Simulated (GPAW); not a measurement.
ZrS:

```
CELL_PARAMETERS angstrom
0.00000 2.62500 2.62500
2.62500 0.00000 2.62500
2.62500 2.62500 0.00000
ATOMIC_POSITIONS crystal
Zr 0.00000 0.00000 0.00000
S 0.50000 0.50000 0.50000
```

```yaml
Program: GPAW 26.7.0
Task: relaxation of cell and atoms
Functional: revPBE
Dispersion: D3(BJ)
Potentials_or_basis: the program's PAW data sets (release 1.2.1) made for this functional
Cutoff: 600 eV
Basis: pw
k_mesh: 9 × 9 × 9
Occupations: fermi-dirac, width 0.05 eV
Spin: no spin polarisation
```

At the start: pressure -9.2 GPa; volume 18.09 Å³/atom.

Task: Where does the relaxation end?

Result: Over 4 steps the energy falls by 37.5 meV/atom and the volume is 16.85 Å³/atom (-6.8 %); space group Fm-3m (No. 225, to 0.05 Å).

The path:
```csv
step,energy change (eV),largest force (eV/Å),pressure (GPa),volume (Å³)
1,0.0000,0.0000,-9.22,36.18
2,-0.0393,0.0000,-6.66,35.38
3,-0.0746,0.0000,0.73,33.53
4,-0.0751,0.0000,-0.05,33.70
```

Final structure:
```
CELL_PARAMETERS angstrom
0.00000 2.56376 2.56376
2.56376 0.00000 2.56376
2.56376 2.56376 0.00000
ATOMIC_POSITIONS crystal
Zr 0.00000 0.00000 0.00000
S 0.50000 0.50000 0.50000
```

Caveat: the real-space grid changes only in steps as the cell moves; pairwise dispersion overbinds metals, which lowers pressure and volume.

The revPBE+D3(BJ) cell relaxation behind this (2 atoms in its input) took 51 s of wall time on one thread of Arm Neoverse V2. The host was shared, so the time is rough.
